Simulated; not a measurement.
The system is GaGeTe.

```xyz
6
Lattice="2.0361 1.1755 12.0049 -2.0361 1.1755 12.0049 0.0000 -2.3511 12.0049" Properties=species:S:1:pos:R:3 pbc="T T T"
Te    0.0000    0.0000   31.9222
Te    0.0000    0.0000    4.0925
Ge    0.0000    0.0000   24.4095
Ge    0.0000    0.0000   11.6053
Ga    0.0000    0.0000   26.8456
Ga    0.0000    0.0000    9.1691
```

The cell is a database's computed one.

Base run:

| Item | Value |
| --- | --- |
| Program | unnamed code |
| Functional | LDA |
| Potentials or basis | built-in PAW |
| Cutoff | 420 eV |
| Density cutoff | 1680 eV |
| k mesh | 6 × 6 × 6 |
| Occupations | fermi-dirac, width 0.05 eV |
| Spin | spin-orbit coupling, no magnetisation |

Its results: band gap on the k mesh 0.03 eV, direct; pressure -2.0 GPa; largest force 0.125 eV/Å.

Task: The run is repeated on the same cell with these changes: functional from LDA to PBEsol. What comes out?

Result: Band gap on the k mesh 0.14 eV, direct; pressure -0.5 GPa; largest force 0.043 eV/Å.

PBEsol binds less tightly than LDA, so the same cell stands under more pressure.

Caveats: the PAW data sets come from PBE, with cores solved anew for the run's functional, which leaves a small shift of forces and pressure.

Not every run made on this cell is shown here.

Wall-clock times with 6 atoms in the input: LDA band structure with spin-orbit coupling, 3.2 min; PBEsol band structure with spin-orbit coupling, 3.9 min. They ran on 2 threads of Intel Xeon 6975P-C (Granite Rapids). Each time covers all that its run computed. The hosts were shared, so the times are rough. The program was a development build.
